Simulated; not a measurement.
**ScAg₂: strain energy, fitted**

ScAg₂, I4/mmm, a = 3.568 Å, c = 8.966 Å. The structure is a Materials Project entry; whether it is the stable form wasn't checked. The program: PBE, PAW, 420 eV, Γ-centred 10×10×4 mesh on 6 atoms, Gaussian smearing 0.10 eV; no spin polarisation. Series: shear of c along a, cell held, atoms relaxed; x is the strain in per cent (engineering shear). y is the free energy over the unstrained cell, V0 = 19.027 Å³/atom. Symmetry makes y even in x.

| x (%) | y (meV/atom) |
| --- | --- |
| 0.0 | 0.00 |
| 1.0 | 0.28 |
| 2.0 | 1.12 |
| 3.0 | 2.53 |
| 4.0 | ? |
| 6.0 | 10.11 |

Question: Fit y = c2 x² + c4 x⁴ to the other rows, turn c2 into a modulus, and predict the missing energy.

Answer: Least squares on the rows shown. y = 0.2809 x² − 1.898×10⁻⁶ x⁴. In eV per unit strain² c2 is 2.809; this is the shear stiffness (E = ½ C V0 γ²): 2 × 2.809 × 160.2 / (19.027) = 47 GPa. At x = 4.0 the fit asked for gives 4.49 meV/atom. The run gave 4.50 meV/atom, so the fit is 0.01 meV/atom too low, a small miss on the scale of the series.

Wall times with 6 atoms in the input, where recorded: PBE single point, 12 s; PBE relaxation (5 runs), 65 to 67 s each. They ran on one thread (processor not recorded). The times give a sense of scale, and aren't a controlled comparison. The program was a development build.
